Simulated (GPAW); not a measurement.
The system is AlCo.

```
Co Al
1.0
     2.81940    0.00000    0.00000
     0.00000    2.81940    0.00000
     0.00000    0.00000    2.81940
Co Al
1 1
Direct
  0.50000 0.50000 0.50000
  0.00000 0.00000 0.00000
```

The cell is a database's computed one.

Base run:

| Item | Value |
| --- | --- |
| Program | GPAW 26.7.0 |
| Functional | PBEsol |
| Potentials or basis | PAW data sets generated in the run's folder for this functional |
| Cutoff | 600 eV |
| Basis | pw |
| k mesh | 9 × 9 × 9 |
| Occupations | fermi-dirac, width 0.05 eV |
| Spin | collinear spin, ferromagnetic start |
| Starting moments | [2.0, 0.0] μB |
| Hubbard terms | Co d U = 8 eV |

Its results: pressure 32.7 GPa; net moment 1.59 μB per cell; site moments Co +1.73; Al -0.07 μB.

**Question.** The run is repeated on the same cell with these changes: hubbard terms from Co d U = 8 eV to Co d U = 3 eV. What comes out?

**Answer.** Pressure 0.9 GPa; net moment 0.24 μB per cell; site moments Co +0.39; Al -0.03 μB.

Caveats: the U is typed as a test and isn't derived for this compound; the pressure on the cell as given is tens of GPa (some runs).

Not every run made on this cell is shown here.

Run times: two timed runs behind this (PBEsol+U band structure; inputs of 2 atoms) took 44 s of wall time each, on one thread of Arm Neoverse V1. The hosts were shared with other jobs, which can slow a run.
